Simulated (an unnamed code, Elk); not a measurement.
**Bands of PbF2**

```xyz
3
Lattice="0.0000 2.9699 2.9699 2.9699 0.0000 2.9699 2.9699 2.9699 0.0000" Properties=species:S:1:pos:R:3 pbc="T T T"
Pb    0.0000    0.0000    0.0000
F     1.4849    1.4849    1.4849
F     4.4548    4.4548    4.4548
```

Atoms are numbered in the order listed.

The cell is COD entry 9014557, as deposited and not checked against the literature; nothing was relaxed.

No spin–orbit coupling, which matters for the heavy atoms here.

Method: DFT, TB-mBJ exchange potential with LDA correlation, all-electron APW+lo, Dirac cores, scalar-relativistic bands (Elk 11.2.3 with local patches).

Numerical set-up: a Γ-centred 7×7×7 k mesh, Fermi–Dirac smearing of 0.0272 eV, R·Kmax = 8 on the mean sphere radius, lmax = 10, no spin polarisation; the energy settled, though the test on the potential was never met; the unnamed code's LAPW agrees with Elk's plain run of this crystal within 0.15 eV in the gap (where the two part, Elk's levels and gaps are left out).

Points in fractions of the reciprocal vectors of this cell: Γ (0, 0, 0), X (0.5, 0, 0.5), U (0.625, 0.25, 0.625), K (0.375, 0.375, 0.75), L (0.5, 0.5, 0.5), W (0.5, 0.25, 0.75). The path joins them by straight lines in the order Γ–X–U–K–Γ–L–W–X; legs that retrace an earlier one aren't tabulated. Energies are in eV from the top of the valence band.

Question: Is there a gap, and where are the band edges?

Answer: 5.85 eV, indirect from W (0.5, 0.25, 0.75) to X (0.5, 0, 0.5).

Question: List the levels between -8 and 6 eV at the symmetry points.

Answer: 
Γ: -3.71, -2.87 (×3), -2.44 (×3)
X: -5.84, -3.66 (×2), -2.11 (×3), -0.07, 5.85
U: -5.77, -3.57, -3.48, -2.47, -2.23, -2.11, -0.03
K: -5.77, -3.57, -3.48, -2.47, -2.23, -2.11, -0.03
L: -5.33, -3.15, -2.98 (×2), -2.58 (×2), -0.18
W: -5.80, -3.76, -2.95 (×2), -2.15, -2.06, 0.00

Question: What is the character of the state at the top of the valence band on the path?

Answer: F p 52 %, Pb s 40 % inside the spheres, with 8 % between them (or in higher l).

Question: What is the character of the state at the bottom of the conduction band on the path?

Answer: Pb p 42 %, F s 7 % inside the spheres, with 50 % between them (or in higher l).

Cost (inputs of 3 atoms): wall time on one thread of Arm Neoverse V2 (where recorded), for example: unnamed code, 24 s. Time covers all that its run computed. Some hosts were shared, and the unnamed code was a development build.
